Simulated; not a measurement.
# AgBr (rocksalt type): how the settings move a single-point run

Aim: see which settings change the result for AgBr (rocksalt type), by how much, and at what cost.

Method: reference: DFT, PBE, PAW with the program's default frozen-core files, scalar-relativistic.

1 further run of the same task is left out (it didn't finish).

### Step 1. The system as given

Symmetry: Fm-3m, No. 225, cubic system. The conventional cell has a = 5.511 Å, b = 5.511 Å, c = 5.511 Å, α = 90.00°, β = 90.00°, γ = 90.00°. Ag (site symmetry m-3m) is surrounded by 6 Br at 2.76 Å. Br (site symmetry m-3m) is surrounded by 6 Ag at 2.76 Å.

As a file:

```
Ag Br
1.0
     0.00000    2.75555    2.75555
     2.75555    0.00000    2.75555
     2.75555    2.75555    0.00000
Ag Br
1 1
Cartesian
  0.0000 0.0000 0.0000
  2.7556 2.7556 2.7556
```

### Step 2. Baseline

Input file input.yaml:

```yaml
crystal:
  lattice:
    - [0.0, 2.7555540564, 2.7555540564]
    - [2.7555540564, 0.0, 2.7555540564]
    - [2.7555540564, 2.7555540564, 0.0]
  atoms:
    - { symbol: Ag, position: [0.0, 0.0, 0.0] }
    - { symbol: Br, position: [0.5, 0.5, 0.5] }
kpoints:
  mp_grid: { grid: [14, 14, 14] }
scf:
  occupations: { method: fermi_dirac, width: 0.08 }
hamiltonian:
  xc: pbe
  pseudopotentials: { kind: paw }
output:
  forces: true
  stress: true
  eigenvalues: true
  populations: true
```

On the command line:

```
> dft run input.yaml --threads 1 --pin off --max-ram 2048MiB --backend cpu --events-out ev --progress --plain --runs-dir out
```

### Step 3. Changing settings: mp_grid.shift [0.5, 0.5, 0.5], hubbard.sites [{species: Ag, l: d, u_eff: 6.0}], hubbard.double_counting fll

input.yaml, as its differences from that of step 2:

```diff
@@ -9,3 +9,3 @@
 kpoints:
-  mp_grid: { grid: [14, 14, 14] }
+  mp_grid: { grid: [14, 14, 14], shift: [0.5, 0.5, 0.5] }
 scf:
@@ -15,2 +15,3 @@
   pseudopotentials: { kind: paw }
+  hubbard: { sites: [{ species: Ag, l: d, u_eff: 6.0 }], double_counting: fll }
 output:
@@ -20 +21,5 @@
   populations: true
+  write_density: true
+  write_potential: true
+  elf: true
+  volumetric_format: npy
```

Before running it: what results should come out? Wanted: for each run, ending; energy change; pressure; gap; force.

The runs gave:

| run | ending | energy change | pressure (GPa) | gap (eV) | force (eV/Å) | cycles | time |
| --- | --- | --- | --- | --- | --- | --- | --- |
| reference | converged | 0 | 10.8 | 0.69 | 0.00 | 6 | 4.9 s |
| 1: mp_grid.shift [0.5, 0.5, 0.5], hubbard.sites [{species: Ag, l: d, u_eff: 6.0}], hubbard.double_counting fll | converged | +67.3 meV/atom (U changed: no physical gain or loss) | 12.1 | 1.65 | 0.00 | 7 | 19 s |

Times don't compare one to one where runs were asked for different outputs or read a saved state (see the inputs); cycles may leave out searches for a lower state.

Residual by cycle in the longest SCF loop of each run; runs are numbered as in the table. The quantity is the density residual dr2, in eV.

| cycle | reference | run 1 |
| --- | --- | --- |
| 1 | 2.5e-4 | 1.04 |
| 2 | 2.4e-5 | 0.163 |
| 3 | 1.4e-5 | 0.00369 |
| 4 | 5.6e-7 | 4.7e-4 |
| 5 | 9.9e-8 | 2.0e-5 |
| 6 | 4.3e-9 | 1.5e-6 |
| 7 | - | 3.3e-8 |

What this shows: Changing the k-point mesh and Hubbard U moves the energy by +67.3 meV/atom, and the pressure goes from 10.8 to 12.1 GPa and the gap on the mesh goes from 0.69 to 1.65 eV. The U term adds an energy of its own, so the shift says nothing about which run is better. A gap read on a mesh depends on which points the mesh holds, and a coarse mesh shifts the density too. A changed U is a change of model: its shifts are not errors of convergence.

**Sources of the measured values.**

The firmest quantities here are the spin-orbit separations in X-ray photoemission from powders, since a rigid shift of the energy scale leaves them unchanged. The Br 3d separation is about 1.1 eV in a hydrothermal powder with metallic silver at its surface [4] and about 1.2 eV in solvothermal microcrystals made from LiBr with PVP [3]. The latter also give an Ag 3d separation of 6.0 eV [3].

The absolute Br 3d₅/₂ and 3d₃/₂ binding energies differ more: 67.9 and 69.0 eV for the hydrothermal powder [4], against 66.8 and 68.0 eV for the microcrystals, referred to C 1s at 284.6 eV [3]. Charge referencing may account for much of the offset. On the same scale, the microcrystals give Ag 3d₅/₂ at 367.5 eV and 3d₃/₂ at 373.5 eV, assigned to Ag⁺ in AgBr or Ag₂O [3]. The spin-orbit labels printed in [3] are interchanged and are corrected here.

For the optical gap, an absorption edge near 470 nm in precipitated particles converts to 2.64 eV [2], close to the usual indirect gap of about 2.6 eV. Lattice vibrations lower this gap relative to a static-lattice calculation.

Two gap values are more doubtful. Diffuse reflectance of microcrystals made from KBr gives about 2.40 eV [3], which is low for AgBr. A Tauc plot of (Ahν)² for a precipitated powder gives 2.60 eV [1], but that form presumes direct transitions, which in AgBr begin far higher.

Sources

[1] "Hydrothermal and Co-Precipitation Combined with Photo-Reduced Preparation of Ag/AgBr/MgBi2O6 Composites for Visible Light Degradation Toward Organics" (2024, doi:10.3390/nano14231865)
[2] "Magnetically Separable Fe3O4/AgBr Hybrid Materials: Highly Efficient Photocatalytic Activity and Good Stability" (2015, doi:10.1186/s11671-015-0952-x)
[3] "Shape tailoring of AgBr microstructures: effect of the cations of different bromide sources and applied surfactants" (2021, doi:10.1039/d0ra09144h)
[4] "Photocatalytic degradation of 2,4-dichlorophenol using nanomaterials silver halide catalysts" (2024, doi:10.1007/s11356-024-31921-1)

Of two timed runs behind this (inputs of 2 atoms), the shorter took 4.9 s of wall time and the longer 19 s, on one thread of Arm Neoverse V1. The hosts were shared with other jobs. The program was a development build.
